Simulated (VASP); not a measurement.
# CsI: restarted molecular dynamics, 2 variants

CsI, Pm-3m (no. 221), 16 atoms in the cell. PBE, molecular dynamics; PAW potentials Cs_sv, I (PBE set).

| Restart from | Temperature at the end (K) | The same without a restart (K) | Potential energy at the end (eV/atom) | The same without a restart (eV/atom) | Electronic steps in the first step after the restart | Time (s) |
|---|---|---|---|---|---|---|
| CONTCAR with velocities, WAVECAR read | 1028.0 | 1028.0 | -2.44160 | -2.44159 | 4 | 308 |
| CONTCAR with velocities, no WAVECAR | 1028.0 | 1028.0 | -2.44159 | -2.44159 | 15 | 319 |

Limits: 240 fs of 16 atoms are too short for converged averages.

## Input of the first row

INCAR.step1:
```
ALGO = Normal
EDIFF = 1E-6
ENCUT = 220
GGA = PE
IBRION = 0
ISIF = 2
ISMEAR = 0
ISYM = 0
LASPH = True
LCHARG = False
LREAL = Auto
LWAVE = True
MDALGO = 4
NCORE = 2
NELM = 60
NELMIN = 4
NHC_NCHAINS = 3
NHC_PERIOD = 30
NSW = 30
POTIM = 4.0
PREC = Normal
RANDOM_SEED = 217985 0 0
SIGMA = 0.05
TEBEG = 1600
```

INCAR.step2, as INCAR.step1 but for:
```
- LWAVE = True
+ LWAVE = False
```

KPOINTS:
```
k-points
0
Gamma
  1 1 1
```

POSCAR.step1:
```
CsI
1.0
    9.1334000000      0.0000000000      0.0000000000
    0.0000000000      9.1334000000      0.0000000000
    0.0000000000      0.0000000000      9.1334000000
Cs I
8 8
Direct
    0.0000000000      0.0000000000      0.0000000000
    0.0000000000      0.0000000000      0.5000000000
    0.0000000000      0.5000000000      0.0000000000
    0.0000000000      0.5000000000      0.5000000000
    0.5000000000      0.0000000000      0.0000000000
    0.5000000000      0.0000000000      0.5000000000
    0.5000000000      0.5000000000      0.0000000000
    0.5000000000      0.5000000000      0.5000000000
    0.2500000000      0.2500000000      0.2500000000
    0.2500000000      0.2500000000      0.7500000000
    0.2500000000      0.7500000000      0.2500000000
    0.2500000000      0.7500000000      0.7500000000
    0.7500000000      0.2500000000      0.2500000000
    0.7500000000      0.2500000000      0.7500000000
    0.7500000000      0.7500000000      0.2500000000
    0.7500000000      0.7500000000      0.7500000000
```

Commands (each step's output is kept before the next begins):
```
cat potpaw_PBE.64/Cs_sv/POTCAR potpaw_PBE.64/I/POTCAR > POTCAR
cp INCAR.step1 INCAR
cp POSCAR.step1 POSCAR
mpirun -np 2 vasp_gam > vasp.out
cp CONTCAR POSCAR
cp INCAR.step2 INCAR
mpirun -np 2 vasp_gam > vasp.out
```

Changes of the last row against the first:
```
(step 1)
- LWAVE = True
+ LWAVE = False
```

VASP 6.6.1 took 308 s on 2 cores (AMD EPYC 7R13 (Zen 3)), a shared host.
